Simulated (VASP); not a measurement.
Crystal: LaAl2.

```
La Al
1.0
     0.00000    4.06446    4.06446
     4.06446    0.00000    4.06446
     4.06446    4.06446    0.00000
La Al
2 4
Direct
  0.75000 0.75000 0.75000
  0.50000 0.50000 0.50000
  0.12500 0.12500 0.62500
  0.12500 0.62500 0.12500
  0.62500 0.12500 0.12500
  0.12500 0.12500 0.12500
```

The cell comes from a database or a generator and needn't be the stable form of this composition.

```yaml
Program: VASP 6.6.1
Task: single point
Functional: PBE
Potentials_or_basis: VASP PAW PBE potentials, release 64 (La, Al)
Cutoff: 520 eV
k_mesh: 6 × 6 × 6
Occupations: fermi-dirac, width 0.05 eV
Spin: no spin polarisation
```

On this cell: pressure 0.4 GPa; largest force zero by symmetry; band gap on the k mesh none (metal or under the smearing width).

The same run follows on a disturbed copy (atoms moved at random, drawn with an rms of 0.05 Å):

```
CELL_PARAMETERS angstrom
0.00000 4.06446 4.06446
4.06446 0.00000 4.06446
4.06446 4.06446 0.00000
ATOMIC_POSITIONS crystal
La 0.75430 0.73357 0.75426
La 0.50224 0.50011 0.49529
Al 0.12112 0.12695 0.63113
Al 0.12008 0.61910 0.12508
Al 0.61774 0.12599 0.12828
Al 0.12679 0.12537 0.12773
```

Question: What changes?

Answer: The energy (extrapolated to zero smearing) moves by +4.7 meV/atom; pressure 0.5 GPa; largest force 0.375 eV/Å; band gap on the k mesh none (metal or under the smearing width).

Forces on the atoms (eV/Å):
```
La   0.247 -0.214  0.184
La   0.073  0.037 -0.132
Al  -0.174  0.042 -0.087
Al   0.135  0.044  0.188
Al  -0.131  0.139  0.034
Al  -0.149 -0.049 -0.187
```

Stress tensor (GPa, compression positive):
```
 0.54 -0.18  0.17
-0.18  0.49 -0.07
 0.17 -0.07  0.53
```

Of two timed runs behind this (PBE single point; inputs of 6 atoms), the shorter took 58 s of wall time and the longer 5.5 min, on one MPI rank of Intel Xeon 6975P-C (Granite Rapids). Launch command: `mpirun -np 1 vasp_std > vasp.out`. The hosts were shared with other jobs.
